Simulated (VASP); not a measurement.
SrCu2Sb2:

```
CELL_PARAMETERS angstrom
4.56626 0.00000 0.00000
0.00000 4.56626 0.00000
0.00000 0.00000 10.75939
ATOMIC_POSITIONS crystal
Sr 0.50000 0.00000 0.23661
Sr 0.00000 0.50000 0.76339
Cu 0.50000 0.00000 0.63291
Cu 0.00000 0.00000 0.00000
Cu 0.00000 0.50000 0.36709
Cu 0.50000 0.50000 0.00000
Sb 0.00000 0.50000 0.12853
Sb 0.50000 0.50000 0.50000
Sb 0.00000 0.00000 0.50000
Sb 0.50000 0.00000 0.87147
```

The cell is a database's computed one.

```yaml
Program: VASP 6.6.1
Task: relaxation of cell and atoms
Functional: PBE
Dispersion: D3(BJ)
Potentials_or_basis: VASP PAW PBE potentials, release 64 (Sr_sv, Cu, Sb)
Cutoff: 600 eV
k_mesh: 8 × 8 × 4
Occupations: methfessel-paxton, width 0.1 eV
Spin: no spin polarisation
```

At the start: pressure -1.6 GPa; volume 22.43 Å³/atom.

How do energy, volume and symmetry change on relaxing?

Over 15 steps the energy falls by 3.2 meV/atom and the volume is 21.87 Å³/atom (-2.5 %); space group P4/nmm (No. 129, to 0.05 Å).

Step by step:
| step | energy change (eV) | largest force (eV/Å) | pressure (GPa) | volume (Å³) |
| --- | --- | --- | --- | --- |
| 1 | 0.0000 | 0.0729 | -1.61 | 224.34 |
| 2 | -0.0281 | 0.0613 | 0.56 | 217.10 |
| 3 | -0.0305 | 0.0609 | 0.01 | 218.64 |
| 4 | -0.0305 | 0.0608 | 0.02 | 218.53 |
| 5 | -0.0312 | 0.0337 | 0.05 | 218.53 |
| 6 | -0.0316 | 0.0266 | 0.04 | 218.53 |
| 7 | -0.0316 | 0.0369 | 0.07 | 218.53 |
| 8 | -0.0320 | 0.0270 | -0.10 | 218.87 |
| 9 | -0.0320 | 0.0263 | -0.04 | 218.90 |
| 10 | -0.0320 | 0.0251 | -0.10 | 218.95 |
| 11 | -0.0321 | 0.0146 | 0.04 | 218.62 |
| 12 | -0.0321 | 0.0110 | -0.01 | 218.70 |
| 13 | -0.0321 | 0.0111 | 0.00 | 218.72 |
| 14 | -0.0321 | 0.0152 | -0.05 | 218.83 |
| 15 | -0.0321 | 0.0097 | -0.03 | 218.73 |

Final structure:
```
Sr Cu Sb
1.0
     4.51825    0.00000    0.00000
     0.00000    4.51825    0.00000
     0.00000    0.00000   10.71450
Sr Cu Sb
2 4 4
Direct
  0.50000 0.00000 0.23757
  0.00000 0.50000 0.76243
  0.50000 0.00000 0.63405
  0.00000 0.00000 0.00000
  0.00000 0.50000 0.36595
  0.50000 0.50000 0.00000
  0.00000 0.50000 0.12935
  0.50000 0.50000 0.50000
  0.00000 0.00000 0.50000
  0.50000 0.00000 0.87065
```

Caveat: pairwise dispersion overbinds metals, which lowers pressure and volume.

The PBE+D3(BJ) cell relaxation behind this (10 atoms in its input) needed 16 min of wall time on 4 MPI ranks of Intel Xeon Platinum 8559C (Emerald Rapids). The command was `mpirun -np 4 vasp_std > vasp.out`. The host was shared with other jobs, which can slow a run.
